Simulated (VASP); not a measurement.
Wanted: the native input for a VASP 6.6.1 run.

| Property | Result |
| --- | --- |
| Task | relaxation of cell and atoms |
| Functional | LDA |
| Potentials or basis | VASP PAW LDA potentials, release 64 (Si, O) |
| Cutoff | 600 eV |
| k mesh | 6 × 6 × 5 |
| Occupations | gaussian, width 0.03 eV |
| Spin | no spin polarisation |
| Further INCAR settings | ALGO = Normal; EDIFF = 1e-06; IBRION = 2; EDIFFG = -0.01; NSW = 90; ISIF = 3 |

The structure of SiO2 (Quartz) lies in POSCAR:

```
SiO2
1.0
    4.9158000000      0.0000000000      0.0000000000
   -2.4579000000      4.2572076799      0.0000000000
    0.0000000000      0.0000000000      5.4091000000
Si O
3 6
Direct
    0.5303000000      0.0000000000      0.3333333333
    0.0000000000      0.5303000000      0.6666666667
    0.4697000000      0.4697000000      0.0000000000
    0.1462000000      0.4142000000      0.8810000000
    0.5858000000      0.7320000000      0.2143333333
    0.2680000000      0.8538000000      0.5476666667
    0.4142000000      0.1462000000      0.1190000000
    0.7320000000      0.5858000000      0.7856666667
    0.8538000000      0.2680000000      0.4523333333
```

One way to write it, as run:

INCAR

```
SYSTEM = SiO2
ALGO = Normal ; EDIFF = 1E-6
EDIFFG = -0.01 ; ENCUT = 600
GGA = CA ; IBRION = 2
ISIF = 3 ; ISMEAR = 0
KPAR = 4 ; LASPH = .TRUE.
LCHARG = .FALSE. ; LREAL = .FALSE.
LWAVE = .FALSE. ; NELM = 80
NSW = 90 ; PREC = Accurate
SIGMA = 0.03
```

KPOINTS

```
k-points
0
G
  6 6 5
  0 0 0
```

Potentials or basis: VASP PAW LDA potentials, release 64 (Si, O).

The run is started by

```console
$ cat potpaw_LDA.64/Si/POTCAR potpaw_LDA.64/O/POTCAR > POTCAR
$ mpirun -np 4 vasp_std > vasp.out
```

It gave:

```json
{
  "Relaxed volume": "12.20 Å³/atom",
  "Relaxed cell": "a = 4.862 Å, b = 4.862 Å, c = 5.365 Å, α = 90.00°, β = 90.00°, γ = 120.00°",
  "Space group after relaxing (to 0.05 Å)": "P3_121 (No. 152)",
  "Energy gained by relaxing": "1.4 meV/atom",
  "Ionic steps": "28",
  "Pressure after relaxing": "0.1 GPa",
  "Largest force after relaxing": "0.008 eV/Å",
  "Band gap on the k mesh": "5.83 eV, indirect (least direct gap 6.12 eV)"
}
```

Caveat: an odd mesh through Γ misses points on the zone boundary, where band edges often lie.

Run time: 7.2 min on 4 MPI ranks on AMD EPYC 7R13 Processor (Zen 3) (shared host), peak memory 0.24 GiB a rank.
